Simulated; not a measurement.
# Zn3WN4: gradients and densities at the nuclei, part 2 of 2

What field gradients would nuclear probes meet in Zn3WN4? The gradients are computed first, then checked by further runs. The cell is a computed entry of the Materials Project. Planned: a single point, then r2SCAN.

DFT, PBE, plane-wave PAW, default files, scalar-relativistic, as far as a step names no other. The steps go on from the part before.

## 3. Functional r2SCAN

The input, input.yaml:

```yaml
crystal:
  lattice:
    - [6.52296927, 0.0, 0.0]
    - [0.0, 5.64332032, 0.0]
    - [0.0, 0.0, 5.32210519]
  atoms:
    - { symbol: Zn, position: [0.25140535, 0.8324648, 0.73070163] }
    - { symbol: Zn, position: [0.24859465, 0.1675352, 0.23070163] }
    - { symbol: Zn, position: [0.74859465, 0.8324648, 0.73070163] }
    - { symbol: Zn, position: [0.75140535, 0.1675352, 0.23070163] }
    - { symbol: Zn, position: [0.0, 0.3332292, 0.72970907] }
    - { symbol: Zn, position: [0.5, 0.6667708, 0.22970907] }
    - { symbol: W, position: [0.0, 0.6702042, 0.22928573] }
    - { symbol: W, position: [0.5, 0.3297958, 0.72928573] }
    - { symbol: "N", position: [0.76290229, 0.82682105, 0.11319528] }
    - { symbol: "N", position: [0.73709771, 0.17317895, 0.61319528] }
    - { symbol: "N", position: [0.23709771, 0.82682105, 0.11319528] }
    - { symbol: "N", position: [0.26290229, 0.17317895, 0.61319528] }
    - { symbol: "N", position: [0.0, 0.35649686, 0.11271362] }
    - { symbol: "N", position: [0.5, 0.64350314, 0.61271362] }
    - { symbol: "N", position: [0.0, 0.67108122, 0.57975875] }
    - { symbol: "N", position: [0.5, 0.32891878, 0.07975875] }
kpoints:
  mp_grid: { grid: [5, 5, 5] }
scf:
  occupations: { method: fermi_dirac, width: 0.02 }
hamiltonian:
  xc: r2scan
  pseudopotentials: { kind: paw }
output:
  forces: true
  stress: true
  populations: true
  efg:
    quadrupole_moments_barn: { Zn: 0.122, "N": 0.02044 }
    contact_densities: true
```

The run is started by

```console
dft run input.yaml --threads 1 --pin off --max-ram 2560MiB --backend cpu --events-out ev --progress --plain --runs-dir out
```

Output:

```text
Warning: RAYON_NUM_THREADS=1 ignored (pool sized by the plan → 1); use --threads N
W: output.efg is read without spin–orbit coupling, which moves field gradients at and beside such atoms by some per cent and up to a factor of two; PAW files take it under magnetization.noncollinear and magnetization.spin_orbit
Engine: dft, aarch64-unknown-linux-gnu
Pseudopotentials: kind: paw
Pseudopotential: Zn, paw, valence charge 12, recommended cutoff 500 eV (meta_gga), Zn.paw
Pseudopotential: W, paw, valence charge 14, recommended cutoff 500 eV (meta_gga), W.paw
Pseudopotential: N, paw, valence charge 5, recommended cutoff 500 eV (meta_gga), N.paw
Functional definition: r2SCAN
  parameter k0 = 0.174
  parameter k1 = 0.065
  parameter a1 = 4.9479
  exchange = r2scan_x(k0 = k0, k1 = k1, a1 = a1)
  correlation = r2scan_c
Crystal: 16 atoms, lattice volume = 195.913 Å³
Basis set: ecut = 500 eV, 4985 PW (Γ), exchange–correlation on 192×180×160 points (64 copies of the dense FFT grid, shifted against one another)
Bands: 86, of which v1, the nominal top of the filled ones, is band 70 counted from 1 (69 counted from 0)
Symmetry: 4 space group operations
Space group: Pmn21 (ITA 31), of the structure as read, at distance tolerance 5.8e-5 Å
k-points: 27 of 125 (time reversal used)
Non-local potential: Zn, projectors of the file, l = 0: 2, l = 1: 2, l = 2: 3, l = 3: 1
Non-local potential: W, projectors of the file, l = 0: 3, l = 1: 2, l = 2: 2, l = 3: 1
Non-local potential: N, projectors of the file, l = 0: 2, l = 1: 2, l = 2: 1
PAW form: soft (Blöchl's): semilocal exchange-correlation on the pseudo side does not see the compensation charge
PAW frozen core: Zn, regenerated for the run's functional (the file was generated under x = pbe(κ = 0.804, μ = 0.2195149727645171), c = pbe(β = 0.06672455060314922))
PAW frozen core: W, regenerated for the run's functional (the file was generated under x = pbe(κ = 0.804, μ = 0.2195149727645171), c = pbe(β = 0.06672455060314922))
PAW frozen core: N, regenerated for the run's functional (the file was generated under x = pbe(κ = 0.804, μ = 0.2195149727645171), c = pbe(β = 0.06672455060314922))
PAW one-centre angular grid: Zn, 590 points (default); XC on 261 of its mesh's 2673 points in the sphere
PAW one-centre angular grid: W, 590 points (default); XC on 160 Gauss nodes
PAW one-centre angular grid: N, 302 points (default); XC on 160 Gauss nodes
Initial density: superposition of atomic densities (neutral atoms: chi_scale 0, normalization atom), corrected by the library's trained network
Initial wavefunctions: pseudopotential atomic-orbital guess
Functional: x = r2scan, c = r2scan; τ floored in thin density (d = 2e-4 eV/Å³)
SCF iter   1: F=—  HF=-43833.761665 eV  |F-HF|=—  |Δ(HF+E_count)|=         —  Δρ=1.86e-2  dr2=4.15e-1  dr2_τ=8.92e-1  ethr=1.77e-3  ⟨swp⟩=6.0  Hψ=9254  notcnv=0  defer=32
preconditioner: auto → Resta (q_TF=auto, 2.580 Å⁻¹)  ε∞=7.9  [insulator: Δε(μ)=3.046 eV  Ē_g=11.231 eV  σ=0.020 eV  W_gap=1.00  n_scr=60 (ndim 8)  ℏωp=29.5 eV  f_vac=0.008  D(μ)=0.00/eV (n_scr^D=0)  ε∞_Penn≈7.9]
SCF iter   2: F=—  HF=-43833.844723 eV  |F-HF|=—  |Δ(HF+E_count)|=   8.31e-2  Δρ=4.63e-3  dr2=2.23e-2  dr2_τ=6.73e-3  ethr=2.96e-4  ⟨swp⟩=2.7  Hψ=4300  notcnv=0  defer=300
SCF iter   3: F=—  HF=-43833.836559 eV  |F-HF|=—  |Δ(HF+E_count)|=   8.16e-3  Δρ=4.54e-3  dr2=2.08e-2  dr2_τ=6.62e-4  ethr=1.59e-5  ⟨swp⟩=2.0  Hψ=3612  notcnv=0  defer=300
SCF iter   4: F=—  HF=-43833.834298 eV  |F-HF|=—  |Δ(HF+E_count)|=   2.26e-3  Δρ=1.40e-3  dr2=3.46e-3  dr2_τ=1.96e-4  ethr=1.49e-5  ⟨swp⟩=2.9  Hψ=3496  notcnv=0  defer=300
SCF iter   5: F=—  HF=-43833.833979 eV  |F-HF|=—  |Δ(HF+E_count)|=   3.20e-4  Δρ=3.57e-4  dr2=1.57e-4  dr2_τ=3.12e-5  ethr=2.47e-6  ⟨swp⟩=2.6  Hψ=3699  notcnv=0  defer=300
SCF iter   6: F=—  HF=-43833.834068 eV  |F-HF|=—  |Δ(HF+E_count)|=   8.90e-5  Δρ=1.71e-4  dr2=7.81e-5  dr2_τ=6.44e-6  ethr=1.12e-7  ⟨swp⟩=2.0  Hψ=3707  notcnv=0  defer=300
SCF iter   7: F=—  HF=-43833.834055 eV  |F-HF|=—  |Δ(HF+E_count)|=   1.31e-5  Δρ=5.85e-5  dr2=7.57e-6  dr2_τ=1.77e-7  ethr=5.58e-8  ⟨swp⟩=2.0  Hψ=3676  notcnv=0  defer=300
SCF iter   8: F=—  HF=-43833.834055 eV  |F-HF|=—  |Δ(HF+E_count)|=   4.14e-7  Δρ=2.43e-5  dr2=8.17e-7  dr2_τ=6.53e-8  ethr=5.40e-9  ⟨swp⟩=2.0  Hψ=3708  notcnv=0  defer=300
SCF iter   9: F=—  HF=-43833.834055 eV  |F-HF|=—  |Δ(HF+E_count)|=   2.46e-7  Δρ=1.29e-5  dr2=3.30e-7  dr2_τ=1.44e-8  ethr=5.84e-10  ⟨swp⟩=2.0  Hψ=3622  notcnv=0  defer=300
SCF iter  10: F=-43833.834055 eV  HF=-43833.834055 eV  |F-HF|=8.70e-9  |Δ(HF+E_count)|=   3.42e-8  Δρ=3.72e-6  dr2=2.60e-8  dr2_τ=2.14e-9  ethr=7.14e-11  ⟨swp⟩=9.7  Hψ=12419  notcnv=0
SCF 1 converged in 10 iterations: F = -43833.834055 eV  dr2 = 2.60e-8
SCF converged after 10 iterations
Free energy (F): -43833.834055 eV
Harris-Foulkes:  -43833.834055 eV  (|F-HF|=8.70e-9)
Internal energy: -43833.834055 eV  (E = F + TS)
E sigma→0 (E₀):  -43833.834055 eV
Fermi energy:    10.844963 eV
--- Per-component energies (eV) ---
  E_band       = -154.360821
  E_kinetic    = 2721.907854
  E_local      = -13354.209323  (includes V_loc(G=0)·N_el)
  E_nonlocal   = 4083.662111
  E_hartree    = 5357.995825
  E_xc         = -1713.347148
  E_vxc        = -1508.988362  (∫ρ·V_xc dr)
  E_paw        = -29323.675947  (= ΣΔE_a)
  E_vpaw       = -2895.417136  (= ΣTr[D̂ρ^β])
  E_aug_tail   = -0.000243  (compensation charges beyond the density's cutoff)
  E_vtau       = 82.696154  (kinetic-family band-sum trace: ∫τ·v_τ [+ j·A + Jᵃ·Aᵃ] dr)
  E_ewald      = -11603.659056
  E_core_change = -2.508127  (= ΣΔE_core)
  E_smearing   = -0.000000  (= −TS)
  E_closure    = 0.000000  (closes the sum)
  Σ components = -43833.834055   (vs F -43833.834055, Δ=0.00e0)
--- Forces (eV/Å), atoms counted from 1 ---
  atom   1  Zn    -0.00269643    -0.00257924    -0.01942096
  atom   2  Zn     0.00269643     0.00257924    -0.01942096
  atom   3  Zn     0.00269643    -0.00257924    -0.01942096
  atom   4  Zn    -0.00269643     0.00257924    -0.01942096
  atom   5  Zn     0.00000000    -0.01834525    -0.01070755
  atom   6  Zn     0.00000000     0.01834525    -0.01070755
  atom   7  W      0.00000000    -0.00457864     0.00799358
  atom   8  W      0.00000000     0.00457864     0.00799358
  atom   9  N      0.16198166    -0.09246697     0.07117263
  atom  10  N     -0.16198166     0.09246697     0.07117263
  atom  11  N     -0.16198166    -0.09246697     0.07117263
  atom  12  N      0.16198166     0.09246697     0.07117263
  atom  13  N      0.00000000     0.16815837     0.07775047
  atom  14  N      0.00000000    -0.16815837     0.07775047
  atom  15  N      0.00000000     0.00098179    -0.17856461
  atom  16  N     -0.00000000    -0.00098179    -0.17856461
  max |Σ_I F_I| component: 4.96e-5 eV/Å
--- Stress (GPa, compression-positive) ---
       -1.356565       0.000000       0.000000
        0.000000      -1.276033       0.000000
        0.000000       0.000000      -1.397788
  P = ⅓ Tr σ = -1.3435 GPa (-13.435 kbar)
--- PAW observables at the nuclei: V_zz in 10²¹ V/m², potentials from the cell's mean, atoms counted from 1 ---
  atom   1  Zn V_zz =    +1.316998   η = 0.6622   by run symmetry: allowed   C_q = +3.8851 MHz
            electrostatic potential = -3947.899773 V   contact ρ = 166443.076324 e/Å³
  atom   2  Zn V_zz =    +1.316998   η = 0.6622   by run symmetry: allowed   C_q = +3.8851 MHz
            electrostatic potential = -3947.899773 V   contact ρ = 166443.076324 e/Å³
  atom   3  Zn V_zz =    +1.316998   η = 0.6622   by run symmetry: allowed   C_q = +3.8851 MHz
            electrostatic potential = -3947.899773 V   contact ρ = 166443.076324 e/Å³
  atom   4  Zn V_zz =    +1.316998   η = 0.6622   by run symmetry: allowed   C_q = +3.8851 MHz
            electrostatic potential = -3947.899773 V   contact ρ = 166443.076324 e/Å³
  atom   5  Zn V_zz =    +2.059873   η = 0.7694   by run symmetry: allowed   C_q = +6.0765 MHz
            electrostatic potential = -3947.861238 V   contact ρ = 166442.835707 e/Å³
  atom   6  Zn V_zz =    +2.059873   η = 0.7694   by run symmetry: allowed   C_q = +6.0765 MHz
            electrostatic potential = -3947.861238 V   contact ρ = 166442.835707 e/Å³
  atom   7  W  V_zz =    +2.621692   η = 0.2383   by run symmetry: allowed
            electrostatic potential = -14804.812732 V   contact ρ = 8818179.083753 e/Å³
  atom   8  W  V_zz =    +2.621692   η = 0.2383   by run symmetry: allowed
            electrostatic potential = -14804.812732 V   contact ρ = 8818179.083753 e/Å³
  atom   9  N  V_zz =    -1.375993   η = 0.1072   by run symmetry: allowed   C_q = -0.6801 MHz
            electrostatic potential = -518.420028 V   contact ρ = 1411.406016 e/Å³
  atom  10  N  V_zz =    -1.375993   η = 0.1072   by run symmetry: allowed   C_q = -0.6801 MHz
            electrostatic potential = -518.420028 V   contact ρ = 1411.406016 e/Å³
  atom  11  N  V_zz =    -1.375993   η = 0.1072   by run symmetry: allowed   C_q = -0.6801 MHz
            electrostatic potential = -518.420028 V   contact ρ = 1411.406016 e/Å³
  atom  12  N  V_zz =    -1.375993   η = 0.1072   by run symmetry: allowed   C_q = -0.6801 MHz
            electrostatic potential = -518.420028 V   contact ρ = 1411.406016 e/Å³
  atom  13  N  V_zz =    -1.326396   η = 0.2405   by run symmetry: allowed   C_q = -0.6556 MHz
            electrostatic potential = -518.458429 V   contact ρ = 1411.550243 e/Å³
  atom  14  N  V_zz =    -1.326396   η = 0.2405   by run symmetry: allowed   C_q = -0.6556 MHz
            electrostatic potential = -518.458429 V   contact ρ = 1411.550243 e/Å³
  atom  15  N  V_zz =    -1.404440   η = 0.1101   by run symmetry: allowed   C_q = -0.6941 MHz
            electrostatic potential = -518.512609 V   contact ρ = 1411.590995 e/Å³
  atom  16  N  V_zz =    -1.404440   η = 0.1101   by run symmetry: allowed   C_q = -0.6941 MHz
            electrostatic potential = -518.512609 V   contact ρ = 1411.590995 e/Å³
--- Band table (eV; the first three rows and the last of 27) ---
  k-point 0: bands = ["-66.3141", "-66.3141", "-30.0612", "-30.0600", "-30.0492", "-30.0489", "-30.0428", "-30.0409", "-6.2352", "-5.1368", "-4.9275", "-4.9164", "-4.9027", "-4.5798", "-4.5650", "-4.5318", "3.0882", "3.1834", "3.2380", "3.2710", "3.2787", "3.2814", "3.4182", "3.4452", "3.4874", "3.5139", "3.5264", "3.5582", "3.6576", "3.6844", "3.7220", "3.8000", "3.8060", "3.9642", "3.9905", "4.0215", "4.0336", "4.0669", "4.0731", "4.0779", "4.1015", "4.1629", "4.1825", "4.2337", "4.3016", "4.3071", "4.3956", "4.6675", "4.7982", "5.0962", "5.4293", "5.4380", "5.9711", "6.1085", "6.1099", "6.1863", "6.7182", "6.7259", "6.8267", "7.1143", "7.1989", "7.4842", "7.5238", "7.8368", "7.9322", "7.9590", "8.0849", "8.3290", "8.5251", "9.1820", "12.3340", "12.6270", "13.1169", "13.3298", "13.4672", "13.6025", "14.3316", "14.7541", "14.7864", "14.9227", "15.2035", "15.7562", "16.7307", "16.9963", "17.3806", "17.6270"]
  k-point 1: bands = ["-66.3141", "-66.3141", "-30.0613", "-30.0603", "-30.0492", "-30.0489", "-30.0426", "-30.0411", "-6.1216", "-5.1733", "-4.9173", "-4.8900", "-4.8761", "-4.6078", "-4.5895", "-4.5570", "3.0437", "3.1889", "3.1936", "3.2684", "3.2781", "3.2919", "3.3165", "3.3447", "3.4357", "3.4657", "3.4807", "3.5433", "3.5506", "3.6496", "3.6521", "3.7109", "3.7158", "3.8532", "3.8548", "3.9619", "3.9721", "4.0634", "4.0732", "4.1224", "4.1383", "4.1753", "4.1782", "4.2574", "4.3017", "4.3118", "4.5149", "4.6238", "4.8000", "5.0621", "5.0773", "5.4256", "6.0668", "6.1639", "6.2721", "6.3875", "6.5535", "6.8393", "6.9654", "7.2866", "7.2882", "7.3178", "7.6569", "7.9074", "8.1710", "8.3150", "8.3828", "8.4901", "8.6016", "9.1951", "12.4972", "12.6885", "13.0016", "13.2195", "13.4013", "13.8798", "14.3158", "14.7742", "14.7954", "15.1630", "15.1844", "15.6841", "16.3531", "17.0617", "17.0701", "17.6998"]
  k-point 2: bands = ["-66.3141", "-66.3141", "-30.0613", "-30.0609", "-30.0490", "-30.0490", "-30.0421", "-30.0415", "-5.8203", "-5.4447", "-4.7965", "-4.7954", "-4.7761", "-4.6871", "-4.6684", "-4.6418", "2.9784", "3.0330", "3.1550", "3.1554", "3.1650", "3.1882", "3.2782", "3.2879", "3.3321", "3.3575", "3.3975", "3.4224", "3.5795", "3.5996", "3.6068", "3.6926", "3.7022", "3.7752", "3.8689", "3.8780", "3.8942", "3.9578", "4.0190", "4.0908", "4.1858", "4.2030", "4.2399", "4.2737", "4.2882", "4.3093", "4.5441", "4.5875", "4.8010", "4.8565", "5.0385", "5.1649", "6.0061", "6.0879", "6.4942", "6.6600", "6.7045", "6.8478", "7.1124", "7.1239", "7.5815", "7.6585", "8.0354", "8.1778", "8.4603", "8.5963", "8.6900", "8.7425", "8.8527", "9.1673", "12.5216", "12.6527", "12.9852", "13.0111", "13.4854", "14.1927", "14.3514", "14.7954", "14.8513", "15.0115", "15.5049", "15.5649", "16.2267", "16.4375", "17.5235", "17.7478"]
  k-point 26: bands = ["-66.3141", "-66.3141", "-30.0611", "-30.0610", "-30.0492", "-30.0492", "-30.0419", "-30.0417", "-5.3536", "-5.2468", "-4.9841", "-4.9376", "-4.8739", "-4.7974", "-4.7680", "-4.7030", "2.9488", "2.9802", "3.0141", "3.0357", "3.1333", "3.1675", "3.2046", "3.2153", "3.4675", "3.5101", "3.5503", "3.5688", "3.5879", "3.6001", "3.6181", "3.6384", "3.6651", "3.6883", "3.7460", "3.7745", "3.8270", "3.8827", "3.9631", "3.9950", "4.1708", "4.1843", "4.1952", "4.2102", "4.2275", "4.2435", "4.5481", "4.5953", "4.7758", "4.8228", "4.9153", "5.0383", "6.1351", "6.2316", "6.4234", "6.5341", "7.0607", "7.1312", "7.4632", "7.5784", "7.7697", "7.8577", "8.1464", "8.3130", "8.4968", "8.5780", "8.6487", "8.8141", "8.8711", "8.9651", "12.4526", "12.5066", "13.0445", "13.0740", "13.7368", "13.8211", "14.4080", "14.5229", "14.8531", "15.0146", "15.9460", "16.1170", "16.5115", "16.8105", "16.9570", "17.0438"]
--- Löwdin populations: 16 sites ---
  site symbol       q [e]
     0     Zn     10.5712
     1     Zn     10.5712
     2     Zn     10.5712
     3     Zn     10.5712
     4     Zn     10.5761
     5     Zn     10.5761
     6      W     12.6335
     7      W     12.6335
     8      N      6.2704
     9      N      6.2704
    10      N      6.2704
    11      N      6.2704
    12      N      6.2597
    13      N      6.2597
    14      N      6.2487
    15      N      6.2487
  spilling = 0.008555 (of n_electrons = 140.000000)
```

Wall time 2.8 min (1 thread of Arm Neoverse V1, shared host); peak memory 0.96 GiB.

At the end: gap on the mesh 2.99 eV, largest force 0.200 eV/Å, pressure -1.3 GPa.

Against step 2 (V_zz in 10²¹ V/m²):

```
site         atoms  V_zz, PBE  V_zz, r2SCAN  η, PBE  η, r2SCAN
 Zn1    1, 2, 3, …       1.30          1.32    0.64       0.66
 Zn5          5, 6       2.02          2.06    0.76       0.77
   W          7, 8       2.51          2.62    0.15       0.24
  N9  9, 10, 11, …      -1.52         -1.38    0.11       0.11
 N13        13, 14      -1.46         -1.33    0.20       0.24
 N15        15, 16      -1.55         -1.40    0.07       0.11
```

The sizes of the gradients above 0.15 moved by 7 % in the median, 10 % at the site that moves most (small gradients counted from 0.15; N15, -1.55 to -1.40). The cutoff follows the datasets, from 420 to 500 eV.

## 4. Simulated spectra, from step 2

⁶⁷Zn (I = 5/2, Q = 122.0 mb) at 11.7 T, Larmor frequency 31.2 MHz. Second-order quadrupolar shifts of the central transition; chemical shifts are not computed, so all sites share one zero.

| site | count | C_Q (MHz) | η | ν_Q (MHz) | δ_QIS (ppm) |
| --- | --- | --- | --- | --- | --- |
| Zn1 | 4 | 3.83 | 0.64 | 0.575 | -102.9 |
| Zn5 | 2 | 5.97 | 0.76 | 0.896 | -261.0 |

⁶⁷Zn central transition, under fast magic-angle spinning:

(kHz, intensity): (-19.6, 0), (-18.7, 1), (-17.9, 2), (-17.0, 3), (-16.1, 5), (-15.2, 5), (-14.3, 6), (-13.4, 6), (-12.5, 7), (-11.6, 8), (-10.7, 11), (-9.8, 24), (-8.9, 20), (-8.0, 21), (-7.1, 28), (-6.2, 36), (-5.4, 44), (-4.5, 70), (-3.6, 100), (-2.7, 96), (-1.8, 66), (-0.9, 51), (0.0, 17), (0.9, 0)

## 5. What came out

This closing draws on all 2 parts.

| quantity | value |
| --- | --- |
| state (step 2) | gap on the mesh 2.59 eV, largest force 0.037 eV/Å, pressure 3.6 GPa |
| V_zz by site, step 2 (10²¹ V/m²) | Zn1 1.30, Zn5 2.02, W 2.51, N9 -1.52, N13 -1.46, N15 -1.55 |
| largest C_Q in size, step 2 | 5.97 MHz, ⁶⁷Zn at Zn5 |
| step 3 (functional r2SCAN) against step 2 | 7 % in the median, 10 % at the site that moves most (small gradients counted from 0.15; N15, -1.55 to -1.40) |

The largest gradient sits at W (4 N at 1.87–1.89 Å). Between PBE and r2SCAN the gradients differ by up to 10 %. At 11.7 T the ⁶⁷Zn line of the largest coupling listed spans about 19 kHz under magic-angle spinning and 60 kHz static, from the quadrupolar part alone (no shift anisotropy). The gap, too, lacks spin–orbit coupling.

The gaps are Kohn-Sham values of a semilocal functional, not quasiparticle or optical gaps. Such gaps usually fall short of the measured ones.
